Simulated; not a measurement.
# MgCr2O4: starts and ends of a spin-polarised SCF, part 3 of 3

Wanted: the lowest electronic state of MgCr2O4 in this cell. One SCF may end in a higher state, so several starts are tried. The cell (14 atoms) is MgCr₂O₄ in its deposited structure (space group Fd-3m). Source: COD entry 9006195.

DFT LDA+U, PAW, plane waves, scalar-relativistic; U − J = 3.7 eV on Cr d. Earlier steps stand in the parts before.

## (8) Moments +--- scaled by 0.65, plain SCF

input.yaml reads:

```yaml
crystal:
  lattice:
    - [0.0, 4.16705, 4.16705]
    - [4.16705, 0.0, 4.16705]
    - [4.16705, 4.16705, 0.0]
  atoms:
    - { symbol: Mg, position: [0.75, 0.75, 0.75] }
    - { symbol: Mg, position: [0.5, 0.5, 0.5] }
    - { symbol: Cr, position: [0.125, 0.125, 0.125], spin: 1.95 }
    - { symbol: Cr, position: [0.625, 0.125, 0.125], spin: -1.95 }
    - { symbol: Cr, position: [0.125, 0.125, 0.625], spin: -1.95 }
    - { symbol: Cr, position: [0.125, 0.625, 0.125], spin: -1.95 }
    - { symbol: O, position: [0.8865, 0.8865, 0.8865] }
    - { symbol: O, position: [0.9095, 0.3635, 0.3635] }
    - { symbol: O, position: [0.8865, 0.8865, 0.3405] }
    - { symbol: O, position: [0.3635, 0.9095, 0.3635] }
    - { symbol: O, position: [0.3405, 0.8865, 0.8865] }
    - { symbol: O, position: [0.3635, 0.3635, 0.3635] }
    - { symbol: O, position: [0.8865, 0.3405, 0.8865] }
    - { symbol: O, position: [0.3635, 0.3635, 0.9095] }
magnetization:
  spin_polarized: true
hamiltonian:
  xc: lda
  pseudopotentials: { kind: paw }
  hubbard: { sites: [{ species: Cr, l: d, u_eff: 3.7 }] }
basis:
  ecutwfc: 420
kpoints:
  mp_grid: { grid: [3, 3, 3] }
scf:
  occupations: { method: fermi_dirac, width: 0.03 }
  lower_state_search: "off"
output:
  forces: true
  stress: true
```

Launch:

```sh
> dft run input.yaml --threads 4 --pin off --max-ram 9216MiB --backend cpu --events-out ev --progress --plain --runs-dir out
```

Output, shortened:

```text
[... 13 lines as in an earlier run ...]
Bands: 80, of which v1, the nominal top of the filled ones, is band 62 counted from 1 (61 counted from 0)
[... 15 lines as in an earlier run ...]
Starting moments: Σ|m| = 7.8 μB on 4 of 14 sites
[... 2 lines as in an earlier run ...]
[...]
Magnetization: -6.0000 μB (59.0000 up, 65.0000 down)
Absolute magnetization: 12.5499 μB (∫|ρ↑−ρ↓|, with the PAW one-centre terms)
Spin contamination: 3.0609 ħ² per cell (⟨S²⟩ above its minimum at these occupations)
[...]
Free energy (F): -21539.501591 eV
[...]
E sigma→0 (E₀):  -21539.501591 eV
Fermi energy:    10.877610 eV
[... 39 lines left out: energy terms, forces, stress ...]
Occupation matrices written to <dir>
```

Run time: 7.9 s. Hardware: 4 threads of Arm Neoverse V2, shared host; peak memory 0.71 GiB.

Nothing new: the 23 iterations lead to the state found in step 3 (ferrimagnetic).

## (9) Opposed moments +-++, plain SCF

input.yaml: that of step 8 with these lines changed.

```diff
@@ -8,6 +8,6 @@
     - { symbol: Mg, position: [0.5, 0.5, 0.5] }
-    - { symbol: Cr, position: [0.125, 0.125, 0.125], spin: 1.95 }
-    - { symbol: Cr, position: [0.625, 0.125, 0.125], spin: -1.95 }
-    - { symbol: Cr, position: [0.125, 0.125, 0.625], spin: -1.95 }
-    - { symbol: Cr, position: [0.125, 0.625, 0.125], spin: -1.95 }
+    - { symbol: Cr, position: [0.125, 0.125, 0.125], spin: 3.0 }
+    - { symbol: Cr, position: [0.625, 0.125, 0.125], spin: -3.0 }
+    - { symbol: Cr, position: [0.125, 0.125, 0.625], spin: 3.0 }
+    - { symbol: Cr, position: [0.125, 0.625, 0.125], spin: 3.0 }
     - { symbol: O, position: [0.8865, 0.8865, 0.8865] }
```

Launch:

```sh
> dft run input.yaml --threads 4 --pin off --max-ram 9216MiB --backend cpu --events-out ev --progress --plain --runs-dir out
```

Output, shortened:

```text
[... 29 lines as in an earlier run ...]
Starting moments: Σ|m| = 12 μB on 4 of 14 sites
[... 2 lines as in an earlier run ...]
[...]
SCF iter   1: F=—  HF=-21535.086335 eV  |F-HF|=—  |Δ(HF+E_count)|=         —  Δρ=5.26e-2 (↑5.26e-2 ↓4.91e-2)  dr2=2.98e0  dr2_m=2.33e0  M=6.000 μB ∫|m|=13.321 μB  β_m=0.30  ethr=2.40e-3  ⟨swp⟩=1.8  Hψ=5042  notcnv=0
[...]
[... 3 lines as in an earlier run ...]
[...]
SCF converged after 12 iterations
Magnetization: 6.0000 μB (65.0000 up, 59.0000 down)
Absolute magnetization: 12.5499 μB (∫|ρ↑−ρ↓|, with the PAW one-centre terms)
Spin contamination: 3.0609 ħ² per cell (⟨S²⟩ above its minimum at these occupations)
[...]
Free energy (F): -21539.501591 eV
[...]
E sigma→0 (E₀):  -21539.501591 eV
Fermi energy:    10.877555 eV
[... 39 lines left out: energy terms, forces, stress ...]
Occupation matrices written to <dir>
```

Run time: 4.8 s. Hardware: 4 threads of Arm Neoverse V2, shared host; peak memory 0.69 GiB.

This is the state of step 3 again (ferrimagnetic), after 12 iterations.

## (10) A moment on one site alone, plain SCF

input.yaml: that of step 9 with these lines changed.

```diff
@@ -8,5 +8,5 @@
     - { symbol: Mg, position: [0.5, 0.5, 0.5] }
-    - { symbol: Cr, position: [0.125, 0.125, 0.125], spin: 3.0 }
-    - { symbol: Cr, position: [0.625, 0.125, 0.125], spin: -3.0 }
-    - { symbol: Cr, position: [0.125, 0.125, 0.625], spin: 3.0 }
+    - { symbol: Cr, position: [0.125, 0.125, 0.125] }
+    - { symbol: Cr, position: [0.625, 0.125, 0.125] }
+    - { symbol: Cr, position: [0.125, 0.125, 0.625] }
     - { symbol: Cr, position: [0.125, 0.625, 0.125], spin: 3.0 }
```

Launch:

```sh
> dft run input.yaml --threads 4 --pin off --max-ram 9216MiB --backend cpu --events-out ev --progress --plain --runs-dir out
```

Output:

```text
[... 13 lines as in an earlier run ...]
Bands: 78, of which v1, the nominal top of the filled ones, is band 62 counted from 1 (61 counted from 0)
[... 15 lines as in an earlier run ...]
Starting moments: Σ|m| = 3 μB on 1 of 14 sites
[... 2 lines as in an earlier run ...]
SCF iter   1: F=—  HF=-21528.086886 eV  |F-HF|=—  |Δ(HF+E_count)|=         —  Δρ=4.57e-2 (↑4.57e-2 ↓3.69e-2)  dr2=4.18e0  dr2_m=7.99e-1  M=3.159 μB ∫|m|=3.692 μB  β_m=0.30  ethr=3.10e-3  ⟨swp⟩=5.6  Hψ=3445  notcnv=0  defer=13
preconditioner: auto → Kerker (q_TF=auto, 2.659 Å⁻¹)  [metal: Δε(μ)=0.016 eV  Ē_g=9.884 eV  σ=0.030 eV  W_gap=0.13  n_scr=58 (ndim 8)  ℏωp=26.9 eV  f_vac=0.000  D(μ)=20.64/eV (n_scr^D=330)]
[... 1 line as in an earlier run ...]
SCF iter   2: F=—  HF=-21529.163396 eV  |F-HF|=—  |Δ(HF+E_count)|=    1.08e0  Δρ=3.14e-2 (↑3.14e-2 ↓2.99e-2)  dr2=2.29e0  dr2_m=2.36e-1  M=3.043 μB ∫|m|=3.593 μB  β_m=0.30  ethr=3.10e-3  ⟨swp⟩=2.0  Hψ=1216  notcnv=0  defer=35
SCF iter   3: F=—  HF=-21530.009269 eV  |F-HF|=—  |Δ(HF+E_count)|=   8.46e-1  Δρ=2.58e-2 (↑2.58e-2 ↓2.47e-2)  dr2=1.70e0  dr2_m=1.20e-1  M=3.022 μB ∫|m|=3.578 μB  β_m=0.30  ethr=1.85e-3  ⟨swp⟩=2.0  Hψ=1047  notcnv=0  defer=35
SCF iter   4: F=—  HF=-21531.006513 eV  |F-HF|=—  |Δ(HF+E_count)|=   9.97e-1  Δρ=4.28e-2 (↑3.56e-2 ↓4.28e-2)  dr2=2.60e0  dr2_m=3.86e-1  M=3.922 μB ∫|m|=4.367 μB  β_m=0.30  ethr=1.37e-3  ⟨swp⟩=2.7  Hψ=1960  notcnv=0  defer=35
SCF iter   5: F=—  HF=-21530.830537 eV  |F-HF|=—  |Δ(HF+E_count)|=   1.76e-1  Δρ=4.13e-2 (↑2.50e-2 ↓4.13e-2)  dr2=1.13e0  dr2_m=7.43e-1  M=4.647 μB ∫|m|=5.059 μB  β_m=0.30  ethr=1.37e-3  ⟨swp⟩=2.0  Hψ=1222  notcnv=0  defer=37
SCF iter   6: F=—  HF=-21531.354855 eV  |F-HF|=—  |Δ(HF+E_count)|=   5.24e-1  Δρ=4.22e-2 (↑2.79e-2 ↓4.22e-2)  dr2=9.62e-1  dr2_m=9.96e-1  M=5.321 μB ∫|m|=5.691 μB  β_m=0.30  ethr=9.11e-4  ⟨swp⟩=1.2  Hψ=947  notcnv=0  defer=37
SCF iter   7: F=—  HF=-21531.433334 eV  |F-HF|=—  |Δ(HF+E_count)|=   7.85e-2  Δρ=3.16e-2 (↑2.90e-2 ↓3.16e-2)  dr2=1.95e-1  dr2_m=1.14e0  M=5.922 μB ∫|m|=6.280 μB  β_m=0.30  ethr=7.75e-4  ⟨swp⟩=2.0  Hψ=1886  notcnv=0  defer=38
SCF iter   8: F=—  HF=-21532.202027 eV  |F-HF|=—  |Δ(HF+E_count)|=   7.69e-1  Δρ=3.28e-2 (↑2.84e-2 ↓3.28e-2)  dr2=8.48e-2  dr2_m=1.19e0  M=6.223 μB ∫|m|=6.885 μB  β_m=0.30  ethr=1.57e-4  ⟨swp⟩=2.1  Hψ=1579  notcnv=0  defer=38
Mixer restart at iter 8: flushing history
spin-set hold released at iteration 8 (the charge has settled, or the pull on large starting moments outlasts its swing): the magnetisation degrees of freedom join the quasi-Newton model from the next iteration; the mixer history was flushed
SCF iter   9: F=—  HF=-21533.384257 eV  |F-HF|=—  |Δ(HF+E_count)|=    1.18e0  Δρ=2.93e-2 (↑2.26e-2 ↓2.93e-2)  dr2=8.34e-2  dr2_m=8.50e-1  M=6.002 μB ∫|m|=7.182 μB  β_m=0.65  ethr=6.84e-5  ⟨swp⟩=2.2  Hψ=1172  notcnv=0  defer=38
SCF iter  10: F=—  HF=-21535.546259 eV  |F-HF|=—  |Δ(HF+E_count)|=    2.16e0  Δρ=1.66e-2 (↑1.20e-2 ↓1.66e-2)  dr2=6.89e-2  dr2_m=2.50e-1  M=6.000 μB ∫|m|=7.469 μB  β_m=0.82  ethr=6.73e-5  ⟨swp⟩=2.5  Hψ=1905  notcnv=0  defer=61
SCF iter  11: F=—  HF=-21536.331122 eV  |F-HF|=—  |Δ(HF+E_count)|=   7.85e-1  Δρ=5.20e-3 (↑5.20e-3 ↓4.85e-3)  dr2=9.87e-2  dr2_m=1.80e-3  M=6.000 μB ∫|m|=7.634 μB  β_m=0.70  ethr=5.56e-5  ⟨swp⟩=2.8  Hψ=1896  notcnv=0  defer=102
SCF iter  12: F=—  HF=-21536.312831 eV  |F-HF|=—  |Δ(HF+E_count)|=   1.83e-2  Δρ=1.44e-3 (↑1.44e-3 ↓1.23e-3)  dr2=6.94e-3  dr2_m=1.17e-3  M=6.000 μB ∫|m|=7.637 μB  β_m=0.72  ethr=5.56e-5  ⟨swp⟩=2.6  Hψ=1786  notcnv=0  defer=114
SCF iter  13: F=—  HF=-21536.311016 eV  |F-HF|=—  |Δ(HF+E_count)|=   1.82e-3  Δρ=9.19e-4 (↑7.23e-4 ↓9.19e-4)  dr2=1.10e-3  dr2_m=6.46e-4  M=6.000 μB ∫|m|=7.640 μB  β_m=0.85  ethr=5.59e-6  ⟨swp⟩=2.0  Hψ=1195  notcnv=0  defer=114
SCF iter  14: F=—  HF=-21536.312387 eV  |F-HF|=—  |Δ(HF+E_count)|=   1.37e-3  Δρ=3.66e-4 (↑3.19e-4 ↓3.66e-4)  dr2=2.18e-4  dr2_m=1.02e-4  M=6.000 μB ∫|m|=7.648 μB  β_m=0.84  ethr=8.86e-7  ⟨swp⟩=2.0  Hψ=1526  notcnv=0  defer=114
[... 2 lines left out ...]
SCF iter  17: F=—  HF=-21536.312680 eV  |F-HF|=—  |Δ(HF+E_count)|=   1.37e-5  Δρ=4.99e-5 (↑4.99e-5 ↓2.43e-5)  dr2=6.46e-6  dr2_m=4.57e-7  M=6.000 μB ∫|m|=7.651 μB  β_m=0.87  ethr=1.44e-8  ⟨swp⟩=2.1  Hψ=1511  notcnv=0  defer=114
SCF iter  18: F=—  HF=-21536.312679 eV  |F-HF|=—  |Δ(HF+E_count)|=   9.81e-7  Δρ=1.31e-5 (↑1.31e-5 ↓1.05e-5)  dr2=5.73e-7  dr2_m=4.61e-8  M=6.000 μB ∫|m|=7.651 μB  β_m=0.81  ethr=5.21e-9  ⟨swp⟩=2.0  Hψ=1524  notcnv=0  defer=114
SCF iter  19: F=—  HF=-21536.312679 eV  |F-HF|=—  |Δ(HF+E_count)|=   8.00e-8  Δρ=5.15e-6 (↑5.15e-6 ↓4.98e-6)  dr2=1.49e-7  dr2_m=3.31e-9  M=6.000 μB ∫|m|=7.651 μB  β_m=0.89  ethr=4.62e-10  ⟨swp⟩=2.0  Hψ=1524  notcnv=0  defer=114
SCF iter  20: F=-21536.312679 eV  HF=-21536.312679 eV  |F-HF|=4.45e-8  |Δ(HF+E_count)|=   4.49e-9  Δρ=2.95e-6 (↑2.95e-6 ↓2.14e-6)  dr2=6.03e-8  dr2_m=7.66e-10  M=6.000 μB ∫|m|=7.651 μB  ethr=8.06e-11  ⟨swp⟩=3.0  Hψ=2448  notcnv=0
SCF 1 converged in 20 iterations: F = -21536.312679 eV  dr2 = 6.03e-8
SCF converged after 20 iterations
Magnetization: 6.0000 μB (65.0000 up, 59.0000 down)
Absolute magnetization: 8.4072 μB (∫|ρ↑−ρ↓|, with the PAW one-centre terms)
Spin contamination: 2.9123 ħ² per cell (⟨S²⟩ above its minimum at these occupations)
Per-site moments (μB) at R_I (Å): [(0.00466395619027135, 0.8127854842497261), (0.004663956190271441, 0.8127854842497267), (0.8357416384106019, 0.821823259051493), (0.8357416384106015, 0.821823259051493), (0.8357416384106009, 0.821823259051493), (2.4765951129143984, 0.821823259051493), (-0.004316723590868779, 0.8127854842497261), (-0.0043167235908686185, 0.8127854842497267), (-0.0043167235908686385, 0.8127854842497265), (-0.04247737068553719, 0.8127854842497267), (-0.004316723590868743, 0.8127854842497265), (-0.004316723590868458, 0.8127854842497267), (-0.042477370685536926, 0.8127854842497265), (-0.004316723590868741, 0.8127854842497267)]
Free energy (F): -21536.312679 eV
Harris-Foulkes:  -21536.312679 eV  (|F-HF|=4.45e-8)
Internal energy: -21536.312679 eV  (E = F + TS)
E sigma→0 (E₀):  -21536.312679 eV
Fermi energy:    10.927136 eV
[... 18 lines left out: energy terms ...]
--- Forces (eV/Å), atoms counted from 1 ---
  atom   1  Mg     0.00734690    -0.00734690     0.00734690
  atom   2  Mg    -0.00734690     0.00734690    -0.00734690
  atom   3  Cr     0.00000000     0.00000000    -0.00000000
  atom   4  Cr     0.00000000     0.00000000     0.00000000
  atom   5  Cr     0.00000000     0.00000000     0.00000000
  atom   6  Cr     0.00000000    -0.00000000    -0.00000000
  atom   7  O      0.11503625     0.12040505     0.11503625
  atom   8  O     -0.11503625     0.11503625     0.12040505
  atom   9  O     -0.12040505    -0.11503625     0.11503625
  atom  10  O      0.10332906    -0.10332906     0.10332906
  atom  11  O      0.11503625    -0.11503625    -0.12040505
  atom  12  O     -0.11503625    -0.12040505    -0.11503625
  atom  13  O     -0.10332906     0.10332906    -0.10332906
  atom  14  O      0.12040505     0.11503625    -0.11503625
  max |Σ_I F_I| component: 5.55e-17 eV/Å
--- Stress (GPa, compression-positive) ---
       -6.466613      -0.834811       0.834811
       -0.834811      -6.466613      -0.834811
        0.834811      -0.834811      -6.466613
  P = ⅓ Tr σ = -6.4666 GPa (-64.666 kbar)
Occupation matrices written to <dir>
```

It took 6.1 s on 4 threads of Arm Neoverse V2, shared host; peak memory 0.69 GiB.

End: magnetic with very unequal moments on like atoms, site moments Cr3 0.84, Cr4 0.84, Cr5 0.84, Cr6 2.48 μB, total 6.00 μB per cell, a gap of 2.57 eV on the k-mesh. Against step 6, the lowest until now, it is 228 meV/atom higher.

## (11) Parallel moments, spin not held back in the first iterations, no switch to direct minimisation

input.yaml: that of step 10 with these lines changed.

```diff
@@ -8,5 +8,5 @@
     - { symbol: Mg, position: [0.5, 0.5, 0.5] }
-    - { symbol: Cr, position: [0.125, 0.125, 0.125] }
-    - { symbol: Cr, position: [0.625, 0.125, 0.125] }
-    - { symbol: Cr, position: [0.125, 0.125, 0.625] }
+    - { symbol: Cr, position: [0.125, 0.125, 0.125], spin: 3.0 }
+    - { symbol: Cr, position: [0.625, 0.125, 0.125], spin: 3.0 }
+    - { symbol: Cr, position: [0.125, 0.125, 0.625], spin: 3.0 }
     - { symbol: Cr, position: [0.125, 0.625, 0.125], spin: 3.0 }
@@ -33,2 +33,4 @@
   lower_state_search: "off"
+  algorithm: density_mixing
+  mixing: { spin_hold: "off" }
 output:
```

Launch:

```sh
> dft run input.yaml --threads 4 --pin off --max-ram 9216MiB --backend cpu --events-out ev --progress --plain --runs-dir out
```

Output, shortened:

```text
[... 29 lines as in an earlier run ...]
Starting moments: Σ|m| = 12 μB on 4 of 14 sites
[... 2 lines as in an earlier run ...]
[...]
SCF iter   1: F=—  HF=-21534.780645 eV  |F-HF|=—  |Δ(HF+E_count)|=         —  Δρ=4.42e-2 (↑4.42e-2 ↓3.48e-2)  dr2=2.86e0  dr2_m=1.02e0  M=12.000 μB ∫|m|=13.538 μB  β_m=0.30  ethr=2.31e-3  ⟨swp⟩=1.4  Hψ=3323  notcnv=0
[...]
[... 1 line as in an earlier run ...]
[...]
SCF converged after 11 iterations
Magnetization: 12.0000 μB (68.0000 up, 56.0000 down)
Absolute magnetization: 12.6520 μB (∫|ρ↑−ρ↓|, with the PAW one-centre terms)
Spin contamination: 0.1308 ħ² per cell (⟨S²⟩ above its minimum at these occupations)
[...]
Free energy (F): -21539.482265 eV
[...]
E sigma→0 (E₀):  -21539.482265 eV
Fermi energy:    10.905833 eV
[... 39 lines left out: energy terms, forces, stress ...]
Occupation matrices written to <dir>
```

Run time: 3.2 s. Hardware: 4 threads of Arm Neoverse V2, shared host; peak memory 0.59 GiB.

This is the state of step 2 again (ferromagnetic), after 11 iterations.

## (12) The runs side by side

| step | iterations | state | moments of Cr3 Cr4 Cr5 Cr6 (μB) | total (μB) | gap (eV) | pressure (GPa) | above lowest (meV/atom) |
| --- | --- | --- | --- | --- | --- | --- | --- |
| 2 | 11 | 3 | 2.48 2.48 2.48 2.48 | 12.00 | 3.01 | -4.3 | 1.8 |
| 3 | 12 | 2 | 2.42 -2.46 -2.46 -2.46 | -6.00 | 3.01 | -4.8 | 0.4 |
| 4 | 11 | 5 | 0.00 0.00 0.00 0.00 | 0.00 | 0.37 | -14.1 | 756 |
| 5 | 14 | 3 | 2.48 2.48 2.48 2.48 | 12.00 | 3.01 | -4.3 | 1.8 |
| 6 | 11 | 1 | 2.44 2.44 -2.44 -2.44 | 0.00 | 3.01 | -5.0 | 0.0 |
| 7 | 17 | 3 | 2.48 2.48 2.48 2.48 | 12.00 | 3.01 | -4.3 | 1.8 |
| 8 | 23 | 2 | 2.42 -2.46 -2.46 -2.46 | -6.00 | 3.01 | -4.8 | 0.4 |
| 9 | 12 | 2 | 2.46 -2.42 2.46 2.46 | 6.00 | 3.01 | -4.8 | 0.4 |
| 10 | 20 | 4 | 0.84 0.84 0.84 2.48 | 6.00 | 2.57 | -6.5 | 228 |
| 11 | 11 | 3 | 2.48 2.48 2.48 2.48 | 12.00 | 3.01 | -4.3 | 1.8 |

States are numbered from the lowest. Starts by step: 2 parallel moments, plain SCF; 3 opposed moments +---, plain SCF; 4 no spin polarisation; 5 spin on, no moments given (the program may seed its own), plain SCF; 6 opposed moments ++--, plain SCF; 7 parallel moments scaled by 0.03, plain SCF; 8 moments +--- scaled by 0.65, plain SCF; 9 opposed moments +-++, plain SCF; 10 a moment on one site alone, plain SCF; 11 parallel moments, spin not held back in the first iterations, no switch to direct minimisation.

The 10 runs of this session took 44 s in all, from 1.8 s to 7.9 s each.

Decimal logarithm of the largest residual (eV) by iteration, counted through all cycles of a run (7 of the 10 runs):

| iteration | step 2 | step 3 | step 4 | step 6 | step 8 | step 10 | step 11 |
| --- | --- | --- | --- | --- | --- | --- | --- |
| 1 | 0.5 | 0.5 | 0.6 | 0.5 | 0.6 | 0.6 | 0.5 |
| 2 | 0.3 | 0.3 | 0.3 | 0.3 | 0.3 | 0.4 | 0.3 |
| 3 | -1.0 | -1.1 | 0.1 | -1.2 | -0.3 | 0.2 | -0.4 |
| 4 | -1.1 | -1.3 | -0.1 | -1.4 | -1.0 | 0.4 | -1.2 |
| 5 | -2.2 | -2.1 | -0.9 | -1.9 | -1.7 | 0.1 | -2.2 |
| 7 | -4.2 | -3.5 | -3.5 | -4.4 | -3.1 | 0.1 | -4.4 |
| 9 | -6.0 | -5.1 | -6.0 | -5.8 | -2.7 | -0.1 | -6.5 |
| 11 | -8.7 | -6.9 | -7.2 | -7.9 | -3.9 | -1.0 | -8.8 |
| 13 | - | - | - | - | -3.4 | -3.0 | - |
| 15 | - | - | - | - | -4.3 | -4.3 | - |
| 17 | - | - | - | - | -5.1 | -5.2 | - |
| 19 | - | - | - | - | -6.6 | -6.8 | - |
| 21 | - | - | - | - | -7.8 | - | - |
| 23 | - | - | - | - | -9.0 | - | - |

## (13) Summary of results

The summary covers parts 1 to 3.

| quantity | value |
| --- | --- |
| distinct states | 5 from 10 converged runs |
| lowest state from plain starts | antiferromagnetic |
| its moments | Cr3 2.44, Cr4 2.44, Cr5 -2.44, Cr6 -2.44 μB |
| total moment | 0.00 μB per cell |
| gap on the k-mesh | 3.01 eV |
| pressure | -5.0 GPa |
| largest force | 0.077 eV/Å |
| next state | ferrimagnetic, 0.4 meV/atom higher |
| highest state | non-magnetic (no spin polarisation), 756 meV/atom higher |

**Reading.** The 10 converged runs end in 5 distinct states. Switching spin polarisation off costs 756 meV/atom in free energy, smearing entropy included. The best ferromagnetic state lies 1.8 meV/atom above the best antiferromagnetic one. A lower state than any found can't be excluded.
